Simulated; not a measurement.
## ZrO2: a ladder of calculations

Cell of run 1: a COD entry, atoms as given.

```cif
data_ZrO2
_symmetry_space_group_name_H-M 'P2_1/c'
_symmetry_Int_Tables_number 14
_cell_length_a 5.2130
_cell_length_b 4.9670
_cell_length_c 5.3180
_cell_angle_alpha 90.000
_cell_angle_beta 100.160
_cell_angle_gamma 90.000
loop_
_atom_site_label
_atom_site_type_symbol
_atom_site_symmetry_multiplicity
_atom_site_Wyckoff_symbol
_atom_site_fract_x
_atom_site_fract_y
_atom_site_fract_z
Zr Zr 4 e 0.2758 0.0411 0.2082
O5 O 4 e 0.0703 0.3359 0.3406
O9 O 4 e 0.4423 0.7549 0.4789
```

One atom of each set is listed.

Relaxed positions (PBE, cell held):

Zr (0.2721, 0.0402, 0.2113)
O5 (0.0435, 0.2845, 0.3821)
O9 (0.4574, 0.7505, 0.4764)

All runs are DFT with the program (plane waves and PAW, scalar-relativistic unless spin–orbit coupling is named, Γ-centred meshes, Fermi–Dirac smearing where given) in this cell.

Run 1: PBE, gradients read without the response of the cores, atoms as given; 420 eV, 5×5×5 k-points, smearing 0.02 eV.
Run 2: PBE, gradients read without the response of the cores, atoms relaxed; 420 eV, 5×5×5 k-points, smearing 0.02 eV.
Run 3: r2SCAN, gradients read without the response of the cores, at the relaxed atoms; 500 eV, 5×5×5 k-points, smearing 0.02 eV.

Task: What does each run give, and what moves the gradients most?

Result: 

| run | Zr V_zz (η) | O5 V_zz (η) | O9 V_zz (η) |
| --- | --- | --- | --- |
| 1 | -4.82 (0.65) | -1.09 (0.50) | 1.63 (0.93) |
| 2 | -4.20 (0.42) | -1.22 (0.86) | -1.56 (0.75) |
| 3 | -4.27 (0.40) | -1.24 (0.87) | -1.63 (0.75) |

V_zz in 10²¹ V/m². Against run 1, the gradient tensors on these sites move by at most 2.64 in run 2 (Zr), 2.66 in run 3 (Zr). Taken one at a time, the positions of the atoms (as given or relaxed) move the tensors on these sites by up to 2.64 (largest principal value of the change, on Zr), the functional (r2SCAN with its higher cutoff) by 0.09 (O5). On some sites the largest principal value moves to another axis from run to run, and the sign of V_zz can flip with it.

Without spin–orbit coupling (the program notes it for Zr) the gradients can shift by some per cent, and by up to a factor of two, as the program warns. In run 1 the atoms aren't at the calculated equilibrium (largest force 0.27 eV/Å). The cell isn't the equilibrium one in runs 1, 2, 3 (calculated pressure 15, 13, 10 GPa, with larger principal stresses), and the entry's cell may itself be off.

Run times: 3 timed runs behind this (inputs of 12 atoms) took 23 s to 1.7 min of wall time each, on one thread of Intel Xeon Platinum 8259CL (Skylake/Cascade Lake). Launch command: `dft run input.yaml --threads 1 --pin off --max-ram 3072MiB --backend cpu --events-out ev --progress --plain --runs-dir out`. The hosts were shared with other jobs. The program was a development build.
